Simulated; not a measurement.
## Strain and the gap of TlCl (Pm-3m)

A 2-atom cell of TlCl started from a crystallographic database, relaxed with r2SCAN+rVV10 in a plane-wave code. The symmetry is Pm-3m (No. 221, cubic); conventional cell a = 3.794 Å, 27.30 Å³ an atom. Around Tl lie 8 Cl at 3.29 Å; around Cl lie 8 Tl at 3.29 Å.

The axes x, y and z are those of this cell:
```
CELL_PARAMETERS angstrom
3.79363 0.00000 0.00000
0.00000 3.79363 0.00000
0.00000 0.00000 3.79363
ATOMIC_POSITIONS crystal
Tl 0.00000 0.00000 0.00000
Cl 0.50000 0.50000 0.50000
```

Unstrained: With PBE the gap is 1.992 eV and direct, at X. r2SCAN gives a direct gap of 2.418 eV at X. The HSE06 gap is direct at X: 2.736 eV. Meshes: PBE 6×6×6, r2SCAN 6×6×6, HSE06 4×4×4. Strains are changes of length per length, and xy shears are angles. After each strain the atoms were relaxed again with r2SCAN+rVV10 within the symmetry that the strain leaves, so tilts or polar shifts that break it weren't tested; points keep the names that they have in the unstrained zone. Calculated for a static, non-magnetic cell.

Changes of the least gap in eV (an overlap counts as a negative gap):

| strain | volume change (%) | space group | PBE | r2SCAN | HSE06 | G0W0@PBE (mesh) |
| --- | --- | --- | --- | --- | --- | --- |
| isotropic -1.25 % on every length | -3.7 | Pm-3m | -0.105 | -0.102 | -0.126 | -0.16 |
| uniaxial +4.19 % along x | +4.2 | P4/mmm | -0.035 | -0.042 | -0.021 | -0.01 |
| xy shear, engineering strain (angle) -2.07 % | 0.0 | Cmmm | -0.004 | -0.004 | -0.005 | 0.00 |
| uniaxial -5.02 % along z | -5.0 | P4/mmm | -0.391 | -0.397 | -0.436 | -0.48 |

Unstrained, G0W0@PBE with 227 empty bands, a screening cutoff of 150 eV and a 4×4×4 mesh gives 3.08 eV on its mesh; the band count follows the volume. G0W0 values are finite-basis, finite-mesh values.

Isotropic -1.25 % on every length. HSE06: the gap goes from 2.736 to 2.610 eV (-0.126 eV). Stress change with PBE, compression positive: xx +1.37, yy +1.37, zz +1.37 GPa. For HSE06, dE_g/d ln V = 3.3 eV over this step.

Uniaxial +4.19 % along x, other directions held. HSE06: the gap goes from 2.736 to 2.715 eV (-0.021 eV); it turns from direct (X) to indirect (X → X [(0, 1/2, 0)]); the X points, equivalent before, split by 75 meV, and the valence top lies at those like (1/2, 0, 0); the X points, equivalent before, split by 299 meV, and the conduction bottom lies at those like (0, 1/2, 0). Stress change with PBE, compression positive: xx -1.99, yy -0.88, zz -0.88 GPa.

Xy shear, engineering strain (angle) -2.07 %. HSE06: the gap goes from 2.736 to 2.731 eV (-0.005 eV). Stress change with PBE, compression positive: xx +0.02, yy +0.02, zz +0.02, xy +0.23 GPa.

Uniaxial -5.02 % along z, other directions held. HSE06: the gap goes from 2.736 to 2.300 eV (-0.436 eV); it turns from direct (X) to indirect (X → X [(0, 0, 1/2)]); the X points, equivalent before, split by 65 meV, and the valence top lies at those like (0, 1/2, 0); the X points, equivalent before, split by 364 meV, and the conduction bottom lies at those like (0, 0, 1/2). Stress change with PBE, compression positive: xx +1.40, yy +1.40, zz +2.92 GPa.

Spin-orbit coupling is left out; in compounds of Pb, Bi, Tl or Hg it can lower a gap by up to about 1 eV, split its edges or invert the bands.

The meshes of the hybrids are coarse, so their gaps aren't converged to the digits shown.

With a shallow d shell on the cation, G0W0 converges slowly in bands and cutoff, so these values are in doubt.

Timing: 20 timed runs behind this (inputs of 2 atoms) needed 0.56 to 33 s of wall time each (median 6.6 s), on 4 threads of Arm Neoverse V2. Of these: PBE single point (5 runs), 0.56 to 1.1 s each; r2SCAN single point (5 runs), 1.1 to 3.8 s each; HSE06 single point (5 runs), 9.4 to 14 s each. Launch command: `dft run input.yaml --threads 4 --pin off --max-ram 4608MiB --backend cpu --events-out ev --progress --plain --runs-dir out`. This isn't a like-for-like benchmark. The hosts were shared with other jobs. The program was a development build.
